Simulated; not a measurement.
# Co2C (Pnnm): a single-point run

Wanted: a converged single-point run for Co2C (Pnnm), and a check of what comes out. The structure is shown as the input types it.

Program: an electronic-structure code. Level of theory: DFT PBE, scalar-relativistic, plane waves, PAW. These are calculated values, not measurements.

8 further runs of the same task are left out: 2 for a known fault of the program, 3 that didn't finish, 3 set aside as unsound or not needed. Runs told in other sessions of the task aren't counted.

**1. The structure to begin with**

The structure is orthorhombic, space group Pnnm (No. 58). The conventional cell has a = 4.402 Å, b = 4.413 Å, c = 2.898 Å, α = 90.00°, β = 90.00°, γ = 90.00°. Co (site symmetry m) is surrounded by 3 C at 1.91 to 1.92 Å. C (site symmetry 2/m) has 6 Co at 1.91 to 1.92 Å in its first shell of neighbours.

As a file:

```cif
data_structure
_symmetry_space_group_name_H-M 'P 1'
_symmetry_Int_Tables_number 1
_cell_length_a 4.4019
_cell_length_b 4.4133
_cell_length_c 2.8980
_cell_angle_alpha 90.000
_cell_angle_beta 90.000
_cell_angle_gamma 90.000
_cell_volume 56.30
loop_
_atom_site_label
_atom_site_type_symbol
_atom_site_fract_x
_atom_site_fract_y
_atom_site_fract_z
_atom_site_occupancy
Co1 Co 0.73841 0.65245 0.00000 1
Co2 Co 0.23841 0.84755 0.50000 1
Co3 Co 0.26159 0.34755 0.00000 1
Co4 Co 0.76159 0.15245 0.50000 1
C1 C 0.00000 0.00000 0.00000 1
C2 C 0.50000 0.50000 0.50000 1
```

**2. Input and run**

Contents of input.yaml:

```yaml
crystal:
  lattice:
    - [4.401938548093, 0.0, 0.0]
    - [0.0, 4.413341627817, 0.0]
    - [0.0, 0.0, 2.897953903343]
  atoms:
    - { symbol: Co, position: [0.7384083738816, 0.6524520482053, 0.0], spin: 1.5 }
    - { symbol: Co, position: [0.2384083738816, 0.8475479517947, 0.5], spin: 1.5 }
    - { symbol: Co, position: [0.2615916261184, 0.3475479517947, 0.0], spin: 1.5 }
    - { symbol: Co, position: [0.7615916261184, 0.1524520482053, 0.5], spin: 1.5 }
    - { symbol: C, position: [-3.30748547941e-20, 8.127755979413e-21, 0.0] }
    - { symbol: C, position: [0.5, 0.5, 0.5] }
basis:
  ecutwfc: "40 Ry/bohr"
  ecutrho_ratio: 4
kpoints:
  mp_grid: { grid: [6, 6, 8] }
hamiltonian:
  xc: pbe
scf:
  occupations: { method: gaussian, width: 0.05 }
  max_iter: 80
output:
  forces: true
  stress: true
magnetization:
  spin_polarized: true
```

Started as:

```console
$ dft run input.yaml --threads 4 --pin off --max-ram 8192MiB --backend cpu --events-out ev --progress --plain --runs-dir out
```

Output:

```text
Error: YAML parse error: error: line 14 column 12: unknown unit factor `Ry/bohr`
  --> <input>:14:12
   |
12 |     - { symbol: C, position: [0.5, 0.5, 0.5] }
13 | basis:
14 |   ecutwfc: "40 Ry/bohr"
   |            ^ unknown unit factor `Ry/bohr`
15 |   ecutrho_ratio: 4
16 | kpoints:
   |
```

Run time: 0.02 s. Hardware: 4 threads of Arm Neoverse V1, shared host; peak memory 0.021 GiB.

**3. What went wrong**

The program refused the input before any cycle. It says: «line 14 column 12: unknown unit factor `Ry/bohr`»

A slip in the unit of the value.

The cure: give the value in a unit that the key reads.

**4. Outcome**

| quantity | value |
| --- | --- |
| ending | refused |
| cause | wrong unit |

No usable result came of this run.
